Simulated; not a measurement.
**NbRu**

```
CELL_PARAMETERS angstrom
3.00000 0.00000 0.00000
0.00000 3.00000 0.00000
0.00000 0.00000 3.38000
ATOMIC_POSITIONS crystal
Nb 0.00000 0.00000 0.00000
Ru 0.50000 0.50000 0.50000
```

Atoms are numbered in the order listed.

The cell is COD entry 1538200, as deposited and not checked against the literature; nothing was relaxed.

Spin polarisation is left out, and whether a magnetic state lies lower isn't shown here.

Levels of theory: DFT, PBEsol, all-electron LAPW, scalar-relativistic; DFT, PBEsol, PAW with the program's default frozen-core files, scalar-relativistic.

For LAPW: a Γ-centred 11×11×10 k mesh, Fermi–Dirac smearing of 0.05 eV, basis error target 0.5 meV/atom, no spin polarisation. PAW takes a cutoff of 420 eV at this cell (files made with PBE, cores remade for this functional). The runs share mesh, smearing and spin set-up. Values come from LAPW unless marked.

```yaml
Pressure_at_this_cell: 4.59 GPa
Band_gap: "none: with an odd electron count and no spin polarisation the bands can't all be full, a metal in this set-up (spin order or a larger cell could open a gap)"
Stress_xx_yy_zz_compression_positive: 4.73, 4.73, 4.32 GPa
Density_of_states_at_the_Fermi_level_0.2_eV_bin: 2.56 states/eV per cell
Löwdin_charges_with_0.14_e_of_the_cell_spilling_out_of_the_atomic_basis_so_their_sizes_and_signs_hang_on_that_basis: Nb1 0.11, Ru2 0.03 e
Bader_charges_from_the_PAW_run: Nb1 +1.01, Ru2 -1.01 e
Volume_per_atom: 15.21 Å³
```

Timing: of two timed runs behind this (inputs of 2 atoms), the shorter took 12 s of wall time and the longer 34 s, on one thread of Intel Xeon 6975P-C (Granite Rapids). Launch command: `dft run input.yaml --threads 1 --pin off --max-ram 3072MiB --backend cpu --events-out ev --progress --plain --runs-dir out`. The hosts were shared, so the times are rough. The program was a development build.
